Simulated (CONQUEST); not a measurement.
# GaN (F-43m) in CONQUEST: notebook, part 2 of 2

CONQUEST 1.3.

### Step 5. Single point, PBE

The input, Conquest_input:

```
IO.Title GaN
IO.Coordinates coords.dat
IO.FractionalAtomicCoords T
IO.Iprint 2
IO.Iprint_init 1
General.NumberOfSpecies 2
General.PseudopotentialType hamann
AtomMove.TypeOfRun static
AtomMove.FullStress T
Grid.GridCutoff 150
DM.SolutionMethod diagon
Diag.MPMesh T
Diag.GammaCentred T
Diag.MPMeshX 8
Diag.MPMeshY 8
Diag.MPMeshZ 6
Diag.kT 0.00183747
minE.SCTolerance 1e-6
SC.MaxIters 100
IO.AtomChargeOutput T
%block ChemicalSpeciesLabel
1 69.720 Ga
2 14.010 N
%endblock
```

The input, coords.dat:

```
    6.0224269986     0.0000000000     0.0000000000
    0.0000000000     6.0224269986     0.0000000000
    0.0000000000     0.0000000000     8.5169979397
4
  0.0000000000   0.0000000000   0.0000000000 1 T T T
  0.5000000000   0.5000000000   0.5000000000 1 T T T
  0.0000000000   0.5000000000   0.7500000000 2 T T T
  0.5000000000   0.0000000000   0.2500000000 2 T T T
```

Potentials or basis: PseudoDojo NC PBE, DZ, grid cutoff 150 Ha.

Started as:

```
$ OMP_NUM_THREADS=1 Conquest
```

It converged, with:

```
Free energy            : -4726.5722 eV
Pressure               : 9.8 GPa
Band gap on the k mesh : 1.81 eV
Mulliken charges       : Ga +1.37; N -1.37 e
```

Levels at points of the mesh, in eV from the valence-band top:
| k point | band 16 | band 17 | band 18 | band 19 | band 20 | band 21 |
| --- | --- | --- | --- | --- | --- | --- |
| (0.00, 0.00, 0.00) | 0.00 | 0.00 | 0.00 | 1.81 | 3.72 | 8.69 |
| (0.00, 0.00, 0.50) | -1.53 | -1.53 | -1.53 | 4.91 | 4.91 | 8.86 |
| (0.00, 0.50, 0.00) | -3.34 | -1.06 | -1.06 | 6.61 | 6.61 | 8.18 |
| (0.00, 0.50, 0.50) | -1.00 | -1.00 | -1.00 | 4.85 | 4.85 | 9.15 |
| (0.50, 0.00, 0.00) | -3.34 | -1.06 | -1.06 | 6.61 | 6.61 | 8.18 |
| (0.50, 0.00, 0.50) | -1.00 | -1.00 | -1.00 | 4.85 | 4.85 | 9.15 |
| (0.50, 0.50, 0.00) | -2.79 | -2.79 | -2.79 | 3.72 | 3.72 | 8.69 |
| (0.50, 0.50, 0.50) | -3.74 | -3.74 | -3.74 | 6.64 | 6.64 | 8.82 |

Caveat: the atomic basis is small; Mulliken charges move with the basis; the box holds several primitive cells, so bands are folded and the points are those of the box's own zone; the basis of atomic orbitals isn't converged, which shifts pressures, moduli and gaps; the run breaks the cell's symmetry a little.

### Step 6. Single point, PBE

Conquest_input is that of step 5.

coords.dat is that of step 5.

Potentials or basis: PseudoDojo NC PBE, SZP, grid cutoff 150 Ha.

Started as:

```
$ OMP_NUM_THREADS=1 Conquest
```

Standard output:

```text
Simulation cell dimensions:     6.0224 a0 x     6.0224 a0 x     8.5170 a0

      Atomic coordinates (a0)
         Atom         X         Y         Z  Species
            1    0.0000    0.0000    0.0000        1
            2    3.0112    3.0112    4.2585        1
            3    0.0000    3.0112    6.3877        2
            4    3.0112    0.0000    2.1292        2

         Monkhorst-Pack mesh:   8 x   8 x   6 gamma-centred
        This calculation includes non-local pseudopotentials,
         with a maximum core radius of      8.05697590

    Job title: GaN
    Job to be run: static calculation

[... 5 lines left out ...]
      Using Fermi-Dirac smearing

    Integration grid size:     36 x   36 x   48

    Integration grid spacing:  0.167 a0 x 0.167 a0 x 0.177 a0

    Number of species:  2
    --------------------------------------------------------
    |   #  mass (au)  Charge (e)  SF Rad (a0)  NSF  Label  |
    --------------------------------------------------------
    |   1     69.720      13.000        8.340   14  Ga     |
    |   2     14.010       5.000        5.678    9  N      |
    --------------------------------------------------------
          SCF tolerance:                 0.00000100
          SCF iterations:               100

    The functional used will be GGA PBE96

           radial cut-off to be used is taken to be max PAO cut-off radius for this species:    8.056976

           greatest ang. mom. for making density from PAOs:  2

           radial cut-off to be used is taken to be max PAO cut-off radius for this species:    5.483972

           greatest ang. mom. for making density from PAOs:  2
    Minimum blocs/proc is      972. Maximum blocs/proc is      972
    set_atom_dens: In set_atomic_density, electrons :      36.000000000000
 matrix_size & matrix_size_padH =           46          46

    Screened ion int: energy:    -137.434738621847 Ha

    new_SC_potl: Starting.  Tolerance:  0.10000E-05

    PulayMixSC: Starting Pulay mixing, A_up =  0.500 A_dn =  0.500
    PulayMixSC: Spin non-polarised calculation.
          Harris-Foulkes Energy            :      -173.827338920562624 Ha
          (TS=0 as O(N) or entropic contribution is negligible)
          DFT Total Energy                 :      -173.455971756691440 Ha
          Total number of electrons        :        36.000000000000483
    PulayMixSC: Pulay iteration     1 residual:              0.75544E-02
          Harris-Foulkes Energy            :      -173.712971323894976 Ha
          (TS=0 as O(N) or entropic contribution is negligible)
          DFT Total Energy                 :      -173.652517997904084 Ha
          Total number of electrons        :        35.999990903095608
    PulayMixSC: Pulay iteration     2 residual:              0.39990E-02
          Harris-Foulkes Energy            :      -173.691422829844839 Ha
          (TS=0 as O(N) or entropic contribution is negligible)
          DFT Total Energy                 :      -173.690927271603471 Ha
          Total number of electrons        :        35.999986312678971
    PulayMixSC: Pulay iteration     3 residual:              0.95477E-03
          Harris-Foulkes Energy            :      -173.691120391117749 Ha
          (TS=0 as O(N) or entropic contribution is negligible)
          DFT Total Energy                 :      -173.691101825341889 Ha
          Total number of electrons        :        35.999978470780725
    PulayMixSC: Pulay iteration     4 residual:              0.75222E-04
          Harris-Foulkes Energy            :      -173.691107971518818 Ha
          (TS=0 as O(N) or entropic contribution is negligible)
          DFT Total Energy                 :      -173.691107852303418 Ha
          Total number of electrons        :        35.999978270016484
    PulayMixSC: Pulay iteration     5 residual:              0.16149E-04
          Harris-Foulkes Energy            :      -173.691107929012048 Ha
          (TS=0 as O(N) or entropic contribution is negligible)
          DFT Total Energy                 :      -173.691107925870057 Ha
          Total number of electrons        :        35.999978060303178
    PulayMixSC: Pulay iteration     6 residual:              0.22923E-05
          Harris-Foulkes Energy            :      -173.691107926128723 Ha
          (TS=0 as O(N) or entropic contribution is negligible)
          DFT Total Energy                 :      -173.691107926160896 Ha
          Total number of electrons        :        35.999978060976240
    PulayMixSC: Pulay iteration     7 residual:              0.90387E-07
    PulayMixSC: Reached SCF tolerance of  0.90387E-07 after      7 iterations
      | Number of electrons      =        35.999978
      |* band energy as 2Tr[K.H] =       -22.537544814313410 Ha
      |  screened ion-ion energy =      -137.434738621847401 Ha
      |  Ha correction           =         0.477475519388857 Ha
      |  XC correction           =       -14.196296357045586 Ha
      |* Harris-Foulkes energy   =      -173.691107926128723 Ha
      |* DFT total energy        =      -173.691107926160896 Ha
      |  estimated accuracy      =         0.000000000032173 Ha

    force: Forces on atoms (Ha/a0)
    force:  Atom   X              Y              Z
    force:     1  -0.0000000000   0.0000000000  -0.0000000000
    force:     2   0.0000000000  -0.0000000000   0.0000000000
    force:     3   0.0000000000  -0.0000000000   0.0000000000
    force:     4   0.0000000000   0.0000000000  -0.0000000000

    force: Maximum force :        0.00000000(Ha/a0) on atom         1 in z direction
    force: Force Residual:        0.00000000 Ha/a0
    force: Total stress:         -9.85447834     0.00000000     0.00000000 GPa
                             0.00000000    -9.85447834     0.00000000
                             0.00000000     0.00000000   -10.05905515
    force: Average pressure:      9.92267061 GPa

    force: Finished force
    get_E_and_F: Change in energy during last step of electronic optimisation:  0.28833E-08

    BIBLIOGRAPHY: Please consider citing the following references in the conquest.bib file

    CONQUEST:         Bowler2002pt, Miyazaki2004, Nakata2020
    Basis:            Bowler2019
    DM:               Bowler:2006xr
    Pseudopotentials: Hamann2013, Bowler2019
    XC functional:    Perdew1996
```

What came out:

| Item | Value |
| --- | --- |
| Free energy | -4726.3758 eV |
| Pressure | 9.9 GPa |
| Band gap on the k mesh | 2.20 eV |
| Mulliken charges | Ga +0.77; N -0.77 e |

Caveat: the atomic basis is small; Mulliken charges move with the basis; the basis of atomic orbitals isn't converged, which shifts pressures, moduli and gaps; the run breaks the cell's symmetry a little.

### Step 7. Summary

| potentials or basis | cell | gap on the mesh (eV) | pressure (GPa) |
| --- | --- | --- | --- |
| PseudoDojo NC PBE, SZ, grid cutoff 150 Ha | atoms moved at random, drawn with an rms of 0.05 Å | 1.75 | 15.8 |
| PseudoDojo NC PBE, DZP, grid cutoff 150 Ha | as given | 1.84 | 8.7 |
| PseudoDojo NC PBE, DZ, grid cutoff 150 Ha | as given | 1.81 | 9.8 |
| PseudoDojo NC PBE, SZP, grid cutoff 150 Ha | as given | 2.20 | 9.9 |

Alike in all rows: task single point; level PBE; no spin polarisation; k mesh 8 × 8 × 6; smearing fermi-dirac 0.05 eV.

Caveats: the basis of atomic orbitals isn't converged, which shifts pressures, moduli and gaps; the atomic basis is small (some runs); the run breaks the cell's symmetry a little (some runs); the box holds several primitive cells, so bands are folded and the points are those of the box's own zone (some runs).

Total energies depend on the potentials used, so only differences within one code and one set of settings carry meaning.

### Step 8. Comparison with measurements

Step 4. Against the measured gap of GaN, 3.299 eV (direct; 0 K; a printed reference work, textbook), the calculated 1.84 eV is off by -1.46 eV. Spin-orbit coupling on Ga is left out. The value is that of PBE in an atomic basis (PseudoDojo NC PBE, DZP, grid cutoff 150 Ha), whose error adds to the functional's, on a finite k mesh, which can miss the band edges, without temperature or zero-point motion. Semilocal functionals fall short of measured gaps as a rule. The cell is a database's relaxed one, not the measured one, which moves gaps too.

Step 6. Measured gap of GaN: 3.299 eV (direct; 0 K; a printed reference work, textbook). This calculation gives 2.20 eV (-1.09 eV). Spin-orbit coupling on Ga is left out. The value is that of PBE in an atomic basis (PseudoDojo NC PBE, SZP, grid cutoff 150 Ha), whose error adds to the functional's, on a finite k mesh, which can miss the band edges, without temperature or zero-point motion. Semilocal functionals fall short of measured gaps as a rule. The cell is a database's relaxed one, not the measured one, which moves gaps too.
